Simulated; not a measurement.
Input of a run:

input.yaml

```yaml
crystal:
  lattice:
    - [0.0, 3.182, 3.182]
    - [3.182, 0.0, 3.182]
    - [3.182, 3.182, 0.0]
  atoms:
    - { symbol: Pt, position: [0.0, 0.0, 0.0] }
    - { symbol: In, position: [0.75, 0.75, 0.75] }
    - { symbol: In, position: [0.25, 0.25, 0.25] }
hamiltonian:
  xc: pbe
  pseudopotentials: { kind: paw }
kpoints:
  mp_grid: { grid: [5, 5, 5] }
scf:
  occupations: { method: methfessel_paxton, width: 0.2 }
phonons:
  method: dfpt
```

Potentials or basis: built-in PAW.

Command:

```console
$ dft run input.yaml --threads 2 --pin off --max-ram 5632MiB --backend cpu --events-out ev --progress --plain --runs-dir out
```

What does it give for the highest phonon frequency at Γ?

145 cm⁻¹.

Estimate the band gap on the k mesh.

none (metal or under the smearing width).

Phonon frequencies in cm⁻¹ (negative: imaginary):
```
              q point                    frequencies
(0.000, 0.000, 0.000)  0 0 0 124 124 124 145 145 145
```

The run has no spin-orbit coupling, so splittings on Pt are missing.

Cost: the PBE phonon run behind this needed 4.7 s of wall time on 2 threads of Arm Neoverse V2, with a peak memory of 0.47 GiB. The host was shared with other jobs. The program was a development build.
